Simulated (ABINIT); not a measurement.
Runs of ABINIT 10.8.3 (patched build) on MoPt. Symmetry: P-6m2, No. 187, hexagonal system. Conventional cell: a = 2.821 Å, b = 2.821 Å, c = 4.527 Å, α = 90.00°, β = 90.00°, γ = 120.00°. Pt (site symmetry -6m2) has 6 Mo at 2.79 Å and 6 Pt at 2.82 Å as nearest neighbours. Mo (site symmetry -6m2) is surrounded by 6 Pt at 2.79 Å and 6 Mo at 2.82 Å. The cell comes from a database or a generator and needn't be the stable form of this composition.

| task | potentials or basis | cell | k mesh | cutoff (eV) | smearing | cell freedom (optcell) | optimiser (ionmov) | cutoff smearing ecutsm (Ha) | force stop (Ha/bohr) | stop of the response cycle (tolvrs) | gap on the mesh (eV) | pressure (GPa) | relaxed volume (Å³/atom) |
| --- | --- | --- | --- | --- | --- | --- | --- | --- | --- | --- | --- | --- | --- |
| relaxation of cell and atoms | PseudoDojo NC SR LDA v0.4.1 standard | relaxed | 8 × 8 × 4 | 1088 | fermi-dirac 0.05 eV | 2 | 2 | 0.5 | 2e-05 | - | none | 0.0 | 14.72 |
| elastic constants | JTH PAW LDA v2.0 | cell relaxed at zero pressure by an earlier run | 16 × 16 × 8 | 435 | methfessel-paxton 0.1 eV | - | - | 0.5 | - | 1e-09 | none | 0.1 | - |
| single point | PseudoDojo NC SR LDA v0.4.1 standard | cell relaxed | 8 × 8 × 4 | 1088 | fermi-dirac 0.05 eV | - | - | - | - | - | none | -0.1 | - |
| relaxation of cell and atoms | JTH PAW LDA v2.0 | relaxed | 8 × 8 × 4 | 435 | fermi-dirac 0.05 eV | 2 | 2 | 0.5 | 2e-05 | - | none | 0.0 | (b) |
| phonons | PseudoDojo NC SR LDA v0.4.1 standard | cell relaxed at zero pressure by an earlier run | 12 × 12 × 8 | 1088 | fermi-dirac 0.2 eV | - | - | 0.5 | - | 1e-08 | none | (a) | - |

Alike in all rows: level LDA; no spin polarisation.

Fill in the values left out.

(a) 0.8; (b) 14.74.

Caveats: the mesh is coarse for a metal's response (some runs).

A k mesh can miss the band edges, and the runs leave out spin-orbit coupling on Mo, Pt.

A gap of «none» marks a metal or a gap under the smearing width.

The runs don't all hold the same shells in valence.

Wall-clock times: LDA single point (2 atoms), 33 s; LDA cell relaxation (2 runs, 2 atoms), 34 s to 4 min each; LDA elastic-constant run (2 atoms), 14 min; LDA phonon run, 21 min. They ran on 4 MPI ranks of AMD EPYC 7571 or Arm Neoverse V1. This isn't a like-for-like benchmark. The hosts were shared with other jobs.
